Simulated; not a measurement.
# What a change of settings does to a run on SnP

Structure from Materials Project entry mp-475 (possibly hypothetical), not relaxed further.

First run: DFT, LDA, all-electron LAPW, scalar-relativistic.

Command: `dft run input.yaml --threads 1 --pin off --max-ram 2048MiB --backend cpu --events-out ev --progress --plain --runs-dir out` The run took 11 s on 1 thread of Arm Neoverse V1, on a shared host.

```yaml
crystal:
  lattice:
    - [0.0, 2.7793363473, 2.7793363473]
    - [2.7793363473, 0.0, 2.7793363473]
    - [2.7793363473, 2.7793363473, 0.0]
  atoms:
    - { symbol: Sn, position: [0.5, 0.5, 0.5] }
    - { symbol: P, position: [0.0, 0.0, 0.0] }
kpoints:
  mp_grid: { grid: [10, 10, 10] }
  band_path:
    path:
      - [0.0, 0.0, 0.0]
      - [0.5, 0.0, 0.5]
      - [0.625, 0.25, 0.625]
      - [0.375, 0.375, 0.75]
      - [0.0, 0.0, 0.0]
      - [0.5, 0.5, 0.5]
      - [0.5, 0.25, 0.75]
      - [0.5, 0.0, 0.5]
    npoints: 5
scf:
  occupations: { method: fermi_dirac, width: 0.05 }
hamiltonian:
  xc: lda
  pseudopotentials: { kind: all_electron, lapw: { basis_error: 0.0005 } }
output:
  forces: true
  stress: true
  eigenvalues: true
```

Result: converged; pressure -3.32 GPa; 7 SCF iterations.

No spin–orbit coupling, which matters for the heavy atoms here.

The input is then changed:

```diff
@@ -5,8 +5,8 @@
     - [2.7793363473, 2.7793363473, 0.0]
   atoms:
-    - { symbol: Sn, position: [0.5, 0.5, 0.5] }
-    - { symbol: P, position: [0.0, 0.0, 0.0] }
+    - { symbol: Sn, position: [0.5, 0.5, 0.5], spin: 1.0 }
+    - { symbol: P, position: [0.0, 0.0, 0.0], spin: -4.0 }
 kpoints:
-  mp_grid: { grid: [10, 10, 10] }
+  mp_grid: { grid: [3, 3, 3] }
   band_path:
     path:
@@ -22,4 +22,5 @@
 scf:
   occupations: { method: fermi_dirac, width: 0.05 }
+  n_extra_bands: 16
 hamiltonian:
   xc: lda
@@ -29,3 +30,5 @@
   stress: true
   eigenvalues: true
+magnetization:
+  spin_polarized: true
```

Task: What does the second run give?

Result: It converged; pressure -1.16 GPa; moment -0.39 μB; 15 SCF iterations.
